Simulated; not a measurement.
## Sn: an alloy series on one sublattice

Sn, Fd-3m, a = 6.565 Å. The program: r2SCAN, PAW, 500 eV, Γ-centred 10×10×8 mesh on 4 atoms, Gaussian smearing 0.10 eV; no spin polarisation. Ge replaces Sn on a share x of its sites in ordered cells of 4 atoms, relaxed within their symmetry; both ends keep this structure, and each row is the lowest of the orders tried at that x (1 to 2). The mixing energy is per mixed site over the two ends. A gap is open only at x = 1.00; the other cells are metals at this level.

```
    x mixing energy (meV/site) V (Å³/atom)
0.000                       0.0       35.361
0.250                      40.4       32.084
0.500                         ?            ?
0.750                      48.9       25.810
1.000                       0.0       22.828
```

Q: Fit the regular-solution form ΔH = Ω x(1 − x), and V = the straight line between the end volumes + b x(1 − x), to the other rows and predict the missing row.

A: With w = x(1 − x): x = 0.250, w = 0.1875, ΔH/w = 215, excess volume -0.144; x = 0.750, w = 0.1875, ΔH/w = 261, excess volume -0.151. Least squares through zero (Σ w·y / Σ w²) gives Ω = 238.1 meV and b = -0.7867 Å³. At face value a random solution would unmix below Ω/2k_B = 1400 K. The orders tried at one x differ by up to 41 meV/site, and taking the lowest tends to put Ω under a random alloy's. At x = 0.500, w = 0.2500: ΔH = 59.5 meV/site and V = 28.898 Å³/atom (computed 28.855). The run gave 30.8 meV/site, so the fit is 28.7 meV/site too high, 59 % of the span of the series, against an rms of 4.3 meV/site on the fitted rows. ΔH/w is 123 meV in this row and 215 to 261 in the others: each row is one ordered cell, not a random alloy, and the form has no term for order or for a skew between the two ends.

The computed energies at x = 0.250 and 0.750 differ by 8.5 meV/site, though both cells hold the same order with the two species exchanged: a skew, which a form symmetric in x can't hold.

Cost: 6 runs of about 60 core-minutes in all, on AMD EPYC (Zen 3) (shared hosts).